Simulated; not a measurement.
The system is EuCd2Sb2.

```
Eu Sb Cd
1.0
     4.74392    0.00000    0.00000
    -2.37196    4.10836    0.00000
     0.00000    0.00000    7.70452
Eu Sb Cd
1 2 2
Direct
  0.00000 0.00000 0.00000
  0.33333 0.66667 0.24559
  0.66667 0.33333 0.75441
  0.33333 0.66667 0.63470
  0.66667 0.33333 0.36530
```

The cell is a database's computed one.

```yaml
Program: an electronic-structure code
Task: relaxation of cell and atoms
Functional: RPBE
Dispersion: D4
Potentials_or_basis: built-in PAW
Cutoff: "420 eV (not typed: the program's choice for these potentials)"
k_mesh: 7 × 7 × 4
Occupations: fermi-dirac, width 0.05 eV
Spin: collinear spin, ferromagnetic start
Starting_moments: "[7.0, 0.0, 0.0, 0.0, 0.0] μB"
```

At the start: volume 30.03 Å³/atom.

Q: Where does the relaxation end?

A: It ends after 5 steps and the volume is 28.92 Å³/atom (-3.7 %); space group P-3m1 (No. 164, to 0.05 Å); moment 6.97 μB per cell.

The path:
```tsv
step	energy change (eV)	largest force (eV/Å)	volume (Å³)
1	0.0000	0.1529	150.16
2	-0.0381	0.0586	144.43
3	-0.0391	0.0587	144.25
4	-0.0399	0.0047	144.59
5	-0.0379	0.0047	144.59
```

Final structure:
```
CELL_PARAMETERS angstrom
4.72605 0.00000 0.00000
-2.36302 4.09288 0.00000
0.00000 0.00000 7.47498
ATOMIC_POSITIONS crystal
Eu 0.00000 0.00000 0.00000
Sb 0.33333 0.66667 0.23761
Sb 0.66667 0.33333 0.76239
Cd 0.33333 0.66667 0.63418
Cd 0.66667 0.33333 0.36582
```

Caveat: the plane-wave basis is chosen anew once the cell has moved, so the energies of steps on either side of that aren't comparable; a cell with one magnetic atom can't hold antiferromagnetic order, which such compounds often take; without U or exact exchange the f levels are misplaced, which can close gaps and shift moments and volumes; pairwise dispersion overbinds metals, which lowers pressure and volume; the PAW data sets come from PBE, with cores solved anew for the run's functional, which leaves a small shift of forces and pressure.

The RPBE+D4 cell relaxation behind this (5 atoms in its input) took 3.2 min on 2 threads of Arm Neoverse N1, with a peak memory of 0.7 GiB. Launch command: `dft run input.yaml --threads 2 --pin off --max-ram 5632MiB --backend cpu --events-out ev --progress --plain --runs-dir out`. The host was shared, and the program was a development build.
